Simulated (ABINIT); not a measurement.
The system is TePd.

```
Te Pd
1.0
     4.15210    0.00000    0.00000
    -2.07605    3.59582    0.00000
     0.00000    0.00000    5.67190
Te Pd
2 2
Direct
  0.66667 0.33333 0.75000
  0.33333 0.66667 0.25000
  0.00000 0.00000 0.50000
  0.00000 0.00000 0.00000
```

Program: ABINIT 10.8.3 (patched build). Alike in all runs: no spin polarisation; cell as given; smearing fermi-dirac 0.05 eV. Hardware: 1 thread of Intel(R) Xeon(R) 6975P-C (Granite Rapids) (shared host).

Q: Order these runs on this cell by their wall time, lowest first.
A. task band structure; level HCTH407; potentials or basis JTH PAW PBE v2.0; k mesh 7 × 7 × 5; cutoff (eV) 626; fine-grid cutoff 1224.51 eV; mesh quality not flagged
B. task single point; level LDA; potentials or basis JTH PAW LDA v2.0; k mesh 4 × 4 × 3; cutoff (eV) 626; fine-grid cutoff 1224.51 eV; mesh quality coarse
C. task single point; level r2SCAN; potentials or basis JTH PAW PBE v2.0; k mesh 3 × 3 × 2; cutoff (eV) 762; fine-grid cutoff 1360.57 eV; mesh quality coarse

A: B (40 s), C (120 s), A (290 s).

Caveats: some runs use coarse meshes.

Runs at the PBE level aren't shown here.
